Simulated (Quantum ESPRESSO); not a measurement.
**Al3Cu: single point with PBE**

Crystal: Al3Cu.

```xyz
4
Lattice="3.9242 0.0000 0.0000 0.0000 3.9242 0.0000 0.0000 0.0000 3.9242" Properties=species:S:1:pos:R:3 pbc="T T T"
Al    0.0394    2.1063    1.9299
Al    1.9365    3.8804    1.9635
Al    1.9683    1.8642    0.0076
Cu    3.9040    3.9216    0.0231
```

The cell comes from a database or a generator and needn't be the stable form of this composition.

```yaml
Program: Quantum ESPRESSO 7.5
Task: single point
Functional: PBE
Potentials_or_basis: SSSP 1.3 efficiency PBE
Cutoff: 748 eV
Density_cutoff: 5987 eV
k_mesh: 7 × 7 × 7
Occupations: fermi-dirac, width 0.05 eV
Spin: no spin polarisation
```

| Quantity | Value |
| --- | --- |
| Pressure | 0.9 GPa |
| Largest force | 0.912 eV/Å |
| Band gap on the k mesh | none (metal or under the smearing width) |

Forces in eV/Å, atoms in the order of the input:
```
Al  -0.351 -0.818  0.199
Al   0.271  0.466  0.052
Al   0.084  0.272 -0.161
Cu  -0.003  0.080 -0.089
```

Stress tensor (GPa, compression positive):
```
 1.30  0.60 -0.05
 0.60  1.13 -0.19
-0.05 -0.19  0.33
```

Levels at points of the mesh, in eV from the Fermi level:
| k point | band 7 | band 8 | band 9 | band 10 | band 11 | band 12 | band 13 | band 14 |
| --- | --- | --- | --- | --- | --- | --- | --- | --- |
| (0.00, 0.00, 0.00) | -2.31 | -2.29 | -2.26 | -0.47 | 0.50 | 0.54 | 6.22 | 6.39 |

Run time: 94 s on 1 thread of AMD EPYC 9R14 (Zen 4) (shared host), peak memory 0.37 GiB.
